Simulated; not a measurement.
The cell is COD entry 1540945, as deposited and not checked against the literature; nothing was relaxed. Its inner coordinates are ideal values, not refined ones.

Input and log of a run on YbGe$_{2}$Pd$_{2}$: DFT, PBE, all-electron LAPW, scalar-relativistic.

```yaml
crystal:
  lattice:
    - [-2.14205, 2.14205, 5.0005]
    - [2.14205, -2.14205, 5.0005]
    - [2.14205, 2.14205, -5.0005]
  atoms:
    - { symbol: Yb, position: [0.0, 0.0, 0.0] }
    - { symbol: Ge, position: [0.375, 0.375, 0.0] }
    - { symbol: Ge, position: [0.625, 0.625, 0.0] }
    - { symbol: Pd, position: [0.75, 0.25, 0.5] }
    - { symbol: Pd, position: [0.25, 0.75, 0.5] }
kpoints:
  mp_grid: { grid: [7, 7, 9] }
  band_path:
    path:
      - [0.0, 0.0, 0.0]
      - [0.0, 0.0, 0.5]
      - [0.25, 0.25, 0.25]
      - [0.0, 0.5, 0.0]
      - [0.0, 0.0, 0.0]
      - [0.5, 0.5, -0.5]
      - [0.2958746066, 0.7041253934, -0.2958746066]
      - [-0.2958746066, 0.2958746066, 0.2958746066]
      - [0.0, 0.0, 0.0]
    npoints: 8
scf:
  occupations: { method: fermi_dirac, width: 0.03 }
hamiltonian:
  xc: pbe
  pseudopotentials: { kind: all_electron, lapw: { basis_error: 0.001 } }
output:
  forces: true
  stress: true
  eigenvalues: true
  fatbands: true
  populations: true
  dos: { projected: true, de: 0.2, e_range: [-14, 8] }
```

Output:

```
Warning: crystal.symmetry: narrowed to the stabiliser of the k-point mesh — unitary ops 16 → 4; excluded 12 operations that carry a point of the 7×7×9 mesh (shift [0, 0, 0]) off the mesh (the run samples exactly the mesh kpoints.mp_grid names, as under crystal.symmetry.detect: false, and its converged state has the mesh's symmetry, not the crystal's; ε∞, the Born charges and the force constants of a linear response (`dielectric:` by the response, `phonons.method: dfpt`) are averaged over those of the crystal's operations that the state keeps within a tolerance, where `mesh_tensors`, `unaveraged_element` or `gamma_mean_max_change_ev_ang2` stands beside them; a row that `dielectric.field_direction` solves alone is averaged likewise, with nothing beside; a Γ-centred mesh of equal divisions is mapped onto itself by every operation and keeps the whole group, as does a half-shifted one under kpoints.further_shifts: images)
Yb: projections on atomic orbitals take those of the free atom 1s2 2s2 2p6 3s2 3p6 3d10 4s2 4p6 4d10 4f14 5s2 5p6 5d0 6s2, of charge +0.00 (hamiltonian.pseudopotentials.projection_atoms)
Ge: projections on atomic orbitals take those of the free atom 1s2 2s2 2p6 3s2 3p6 3d10 4s2 4p2, of charge +0.00 (hamiltonian.pseudopotentials.projection_atoms)
Pd: projections on atomic orbitals take those of the free atom 1s2 2s2 2p6 3s2 3p6 3d10 4s2 4p6 4d10, of charge +0.00 (hamiltonian.pseudopotentials.projection_atoms)
LAPW: plane waves up to 9.191 Å⁻¹, error target 1.0e-3 eV per atom; small_component_spin mean_spin; Ge in spheres of 1.217 Å, 22 of its electrons in bands, Dirac shells []; Pd in spheres of 1.264 Å, 28 of its electrons in bands, Dirac shells []; Yb in spheres of 1.428 Å, 40 of its electrons in bands, Dirac shells []
Engine: dft
Pseudopotentials: kind: all_electron
Pseudopotential: Yb, LAPW, valence charge 40, Koelling and Harmon's equation, gaussian nucleus
Pseudopotential: Ge, LAPW, valence charge 22, Koelling and Harmon's equation, gaussian nucleus
Pseudopotential: Pd, LAPW, valence charge 28, Koelling and Harmon's equation, gaussian nucleus
Functional definition: PBE
  parameter kappa = 0.804
  parameter beta = 0.06672455060314922
  exchange = pbe_x(kappa = kappa, mu = beta*pi^2/3)
  correlation = pbe_c(beta = beta)
Crystal: 5 atoms, lattice volume = 91.777 Å³
Basis set: ecut = 321.8502036344894 eV, 1219 PW (Γ), FFT grids on a1+a3, a2+a3, a3, exchange–correlation at level 2
Bands: 84, of which v1, the nominal top of the filled ones, is band 70 counted from 1 (69 counted from 0)
Symmetry: 4 space group operations
k-points: 128 of 441
Non-local potential: Yb, projectors of the file, none
Non-local potential: Ge, projectors of the file, none
Non-local potential: Pd, projectors of the file, none
Initial density: superposition of atomic densities (chi_scale 0.1, normalization cell, long waves kept (reshape's long-wave potential 0.01 eV rms))
Initial wavefunctions: plane waves of lowest kinetic energy (no species holds an atomic orbital)
Functional: x = pbe(κ = 0.804, μ = 0.2195149727645171), c = pbe(β = 0.06672455060314922)
iter 1 solved again at ethr=1.16e-2 eV; its pass at ethr=1.00e-1 eV (dr2=1.63e1 eV) is discarded
SCF iter   1: F=—  HF=-771399.723366 eV  |F-HF|=—  |Δ(HF+E_count)|=         —  Δρ=9.50e-2  dr2=1.63e1  ethr=1.16e-2  ⟨swp⟩=2.0  Hψ=64264  notcnv=0
preconditioner: auto → LDOS  [metal: Δε(μ)=0.002 eV  Ē_g=15.939 eV  σ=0.030 eV  W_gap=0.02  n_scr=32 (ndim 8)  ℏωp=32.4 eV  f_vac=0.020  D(μ)=39.85/eV (n_scr^D=1074)  β→1.0]
iter 2 solved again at ethr=7.19e-4 eV; its pass at ethr=1.16e-2 eV (dr2=1.01e0 eV) is discarded
SCF iter   2: F=—  HF=-771395.178539 eV  |F-HF|=—  |Δ(HF+E_count)|=    4.54e0  Δρ=2.70e-2  dr2=1.01e0  ethr=7.19e-4  ⟨swp⟩=2.0  Hψ=53952  notcnv=0  defer=1
SCF iter   3: F=—  HF=-771394.021792 eV  |F-HF|=—  |Δ(HF+E_count)|=    1.16e0  Δρ=1.61e-2  dr2=6.06e-1  ethr=7.19e-4  ⟨swp⟩=3.0  Hψ=35127  notcnv=0
SCF iter   4: F=—  HF=-771393.312968 eV  |F-HF|=—  |Δ(HF+E_count)|=         —  Δρ=4.03e-2  dr2=4.25e0  ethr=4.33e-4  ⟨swp⟩=3.0  Hψ=33124  notcnv=0
the basis was enlarged: its passes take 64.9 KiB over the memory plan, 2 of 2 planned eigensolver slots
SCF iter   5: F=—  HF=-771393.092924 eV  |F-HF|=—  |Δ(HF+E_count)|=   2.20e-1  Δρ=1.27e-2  dr2=4.80e-1  ethr=4.33e-4  ⟨swp⟩=2.0  Hψ=30976  notcnv=0
SCF iter   6: F=—  HF=-771392.888170 eV  |F-HF|=—  |Δ(HF+E_count)|=   2.05e-1  Δρ=1.08e-2  dr2=3.43e-1  ethr=3.43e-4  ⟨swp⟩=2.0  Hψ=30598  notcnv=0
SCF iter   7: F=—  HF=-771392.703874 eV  |F-HF|=—  |Δ(HF+E_count)|=   1.84e-1  Δρ=6.79e-3  dr2=1.35e-1  ethr=2.45e-4  ⟨swp⟩=2.0  Hψ=30271  notcnv=0
SCF iter   8: F=—  HF=-771392.688294 eV  |F-HF|=—  |Δ(HF+E_count)|=   1.56e-2  Δρ=1.04e-2  dr2=3.06e-1  ethr=9.67e-5  ⟨swp⟩=2.0  Hψ=32253  notcnv=0  recentre
SCF iter   9: F=—  HF=-771392.649667 eV  |F-HF|=—  |Δ(HF+E_count)|=   3.86e-2  Δρ=5.82e-4  dr2=1.08e-3  ethr=9.67e-5  ⟨swp⟩=2.0  Hψ=28721  notcnv=0
SCF iter  10: F=—  HF=-771392.650498 eV  |F-HF|=—  |Δ(HF+E_count)|=   8.32e-4  Δρ=1.49e-3  dr2=6.17e-3  ethr=7.69e-7  ⟨swp⟩=2.0  Hψ=31167  notcnv=0
SCF iter  11: F=—  HF=-771392.649382 eV  |F-HF|=—  |Δ(HF+E_count)|=   1.12e-3  Δρ=1.04e-4  dr2=3.39e-5  ethr=7.69e-7  ⟨swp⟩=2.0  Hψ=31168  notcnv=0
SCF iter  12: F=—  HF=-771392.649437 eV  |F-HF|=—  |Δ(HF+E_count)|=   5.47e-5  Δρ=3.57e-4  dr2=3.58e-4  ethr=2.42e-8  ⟨swp⟩=2.0  Hψ=31165  notcnv=0
SCF iter  13: F=—  HF=-771392.649378 eV  |F-HF|=—  |Δ(HF+E_count)|=   5.83e-5  Δρ=1.50e-4  dr2=6.32e-5  ethr=2.42e-8  ⟨swp⟩=2.0  Hψ=31165  notcnv=0
SCF iter  14: F=—  HF=-771392.649365 eV  |F-HF|=—  |Δ(HF+E_count)|=   1.30e-5  Δρ=2.23e-5  dr2=1.43e-6  ethr=2.42e-8  ⟨swp⟩=2.0  Hψ=31165  notcnv=0
SCF iter  15: F=—  HF=-771392.649366 eV  |F-HF|=—  |Δ(HF+E_count)|=   5.54e-7  Δρ=1.86e-5  dr2=9.97e-7  ethr=1.02e-9  ⟨swp⟩=2.0  Hψ=31165  notcnv=0
SCF iter  16: F=-771392.649366 eV  HF=-771392.649366 eV  |F-HF|=0.00e0  |Δ(HF+E_count)|=   2.07e-7  Δρ=4.14e-7  dr2=1.60e-10  ethr=7.12e-10  ⟨swp⟩=2.0  Hψ=31165  notcnv=0
SCF 1 converged in 16 iterations: F = -771392.649366 eV  dr2 = 1.60e-10
NSCF: frozen V_eff on 65 k-points
SCF converged after 16 iterations
Free energy (F): -771392.649366 eV
Harris-Foulkes:  -771392.649366 eV  (|F-HF|=0.00e0)
Internal energy: -771392.637103 eV  (E = F + TS)
E sigma→0 (E₀):  -771392.643234 eV
Entropy (-TS):   -0.012263 eV (-2.453 meV/atom)
Fermi energy:    17.093682 eV
--- Per-component energies (eV) ---
  E_band       = -11665.096638
  E_kinetic    = 826237.709724
  E_xc         = -20193.340249
  E_electrostatic = -1577437.006578  (all electrons and nuclei)
  E_smearing   = -0.012263  (= −TS)
  E_closure    = 0.000000  (closes the sum)
  E_atoms      = -771370.968213  (free atoms, spherical and without spin; not in F)
  Σ components = -771392.649366   (vs F -771392.649366, Δ=0.00e0)
  Basis errors (estimates in eV, not in F): energy 3.1e-4 per atom: plane waves 2.8e-4 (1.6e-4 summed), levels above the bands 1.1e-143, relativity 5.6e-8, radial functions 2.9e-5, core shells 7.4e-7; eigenvalues (radial functions only) 2.0e-6; not estimated: angular momenta, meshes, grids; target (lapw.basis_error) 1.0e-3; muffin-tin radii Ge 1.217 Å, Pd 1.264 Å, Yb 1.428 Å
--- Forces (eV/Å), atoms counted from 1 ---
  atom   1  Yb     0.00000000     0.00000000    -0.00000000
  atom   2  Ge     0.00103497     0.00103497     0.51646381
  atom   3  Ge    -0.00103497    -0.00103497    -0.51646381
  atom   4  Pd    -0.00366721     0.00366721     0.00000000
  atom   5  Pd     0.00366721    -0.00366721    -0.00000000
  max |Σ_I F_I| component: 1.39e-17 eV/Å
--- Stress (GPa, compression-positive) ---
        4.129340      -0.010859      -0.010383
       -0.010859       4.129340      -0.010383
       -0.010383      -0.010383       3.620290
  P = ⅓ Tr σ = 3.9597 GPa (39.597 kbar)
--- Band table (eV; the first three rows and the last of 128) ---
  k-point 0: bands = ["-318.2551", "-318.2394", "-318.2338", "-308.0444", "-308.0444", "-308.0443", "-308.0443", "-308.0388", "-308.0388", "-308.0315", "-308.0315", "-308.0207", "-308.0207", "-158.1192", "-158.1144", "-158.1017", "-158.0907", "-158.0788", "-146.4690", "-146.4685", "-93.6245", "-93.6188", "-93.5884", "-93.5880", "-93.5879", "-93.5875", "-67.8176", "-67.8079", "-34.2891", "-33.6067", "-33.6063", "-33.5497", "-33.5353", "-33.5351", "-33.5349", "-7.4918", "-7.4233", "-7.4228", "-7.3629", "-7.3564", "-7.3502", "-7.3442", "-7.3438", "-7.3343", "-7.2990", "-6.6184", "-6.6152", "-6.6102", "5.9119", "8.8458", "11.2257", "12.3231", "12.3236", "12.5079", "13.9077", "13.9194", "13.9194", "14.3316", "14.6881", "15.0430", "15.5821", "16.1810", "16.1819", "16.7334", "16.7359", "16.7857", "16.8156", "16.8314", "16.8413", "16.8424", "17.7623", "19.0337", "19.0348", "19.6293", "21.1438", "21.7658", "22.0881", "22.1535", "23.6538", "23.6553", "26.0198", "26.0205", "26.2276", "28.0563"]
  k-point 1: bands = ["-318.2551", "-318.2394", "-318.2338", "-308.0444", "-308.0444", "-308.0443", "-308.0443", "-308.0388", "-308.0388", "-308.0315", "-308.0315", "-308.0207", "-308.0207", "-158.1192", "-158.1144", "-158.1017", "-158.0907", "-158.0788", "-146.4690", "-146.4685", "-93.6245", "-93.6188", "-93.5884", "-93.5880", "-93.5879", "-93.5875", "-67.8170", "-67.8084", "-34.2890", "-33.6077", "-33.5973", "-33.5488", "-33.5442", "-33.5359", "-33.5345", "-7.4919", "-7.4240", "-7.4223", "-7.3629", "-7.3560", "-7.3522", "-7.3449", "-7.3441", "-7.3348", "-7.2979", "-6.6223", "-6.6199", "-6.6102", "6.0760", "8.8828", "11.3904", "12.0929", "12.4336", "12.6596", "13.3780", "13.8526", "14.2697", "14.5253", "14.5465", "14.8282", "14.9700", "16.1006", "16.4466", "16.7285", "16.7613", "16.8003", "16.8309", "16.8348", "16.8390", "16.8416", "17.2762", "18.1088", "19.8317", "20.2262", "21.6072", "21.8195", "22.5027", "22.5705", "23.7730", "24.0974", "24.4842", "25.5565", "25.8711", "27.8933"]
  k-point 2: bands = ["-318.2551", "-318.2394", "-318.2338", "-308.0444", "-308.0444", "-308.0443", "-308.0443", "-308.0388", "-308.0388", "-308.0315", "-308.0315", "-308.0207", "-308.0207", "-158.1192", "-158.1144", "-158.1017", "-158.0907", "-158.0788", "-146.4690", "-146.4685", "-93.6245", "-93.6188", "-93.5884", "-93.5880", "-93.5879", "-93.5875", "-67.8156", "-67.8099", "-34.2887", "-33.6102", "-33.5742", "-33.5679", "-33.5464", "-33.5379", "-33.5326", "-7.4922", "-7.4260", "-7.4228", "-7.3625", "-7.3549", "-7.3549", "-7.3465", "-7.3446", "-7.3371", "-7.2955", "-6.6324", "-6.6316", "-6.6089", "6.4909", "8.9754", "11.4653", "12.1019", "12.7318", "12.9589", "13.0684", "13.2205", "14.0882", "14.2426", "14.3142", "14.6995", "14.9240", "15.9389", "16.5264", "16.5331", "16.8082", "16.8111", "16.8121", "16.8372", "16.8404", "16.8530", "16.8545", "17.4019", "20.5983", "21.1957", "21.3401", "22.1813", "22.2197", "23.0592", "23.4193", "24.5816", "24.8453", "25.4531", "26.2759", "27.8817"]
  k-point 127: bands = ["-318.2551", "-318.2394", "-318.2338", "-308.0444", "-308.0444", "-308.0443", "-308.0443", "-308.0388", "-308.0388", "-308.0315", "-308.0315", "-308.0207", "-308.0207", "-158.1192", "-158.1144", "-158.1017", "-158.0907", "-158.0788", "-146.4690", "-146.4685", "-93.6245", "-93.6188", "-93.5884", "-93.5880", "-93.5879", "-93.5875", "-67.8172", "-67.8083", "-34.2900", "-33.6044", "-33.6031", "-33.5480", "-33.5391", "-33.5370", "-33.5356", "-7.4926", "-7.4247", "-7.4241", "-7.3663", "-7.3528", "-7.3464", "-7.3430", "-7.3423", "-7.3398", "-7.2940", "-6.6246", "-6.6212", "-6.6141", "6.9113", "7.5565", "11.3854", "12.4087", "12.4474", "12.6365", "13.2555", "13.4681", "13.5549", "13.9773", "14.5870", "15.1081", "15.2618", "16.2938", "16.7725", "16.7764", "16.7963", "16.8065", "16.8225", "16.8678", "16.9648", "18.2447", "18.9026", "19.7319", "20.2599", "20.7554", "20.7694", "20.9669", "21.1627", "21.8842", "22.0856", "23.6513", "24.0387", "24.6410", "25.2058", "25.5374"]
--- Löwdin populations: 5 sites ---
  site symbol       q [e]
     0     Yb     70.1856
     1     Ge     32.5057
     2     Ge     32.5057
     3     Pd     45.2519
     4     Pd     45.2519
  spilling = 0.001324 (of n_electrons = 226.000000)
```

Spin polarisation is left out, and whether a magnetic state lies lower isn't shown here. Semilocal functionals without U also describe localised f shells poorly.

The run behind this (5 atoms in its input) took 4.5 min of wall time on 2 threads (processor not recorded). The program was a development build.
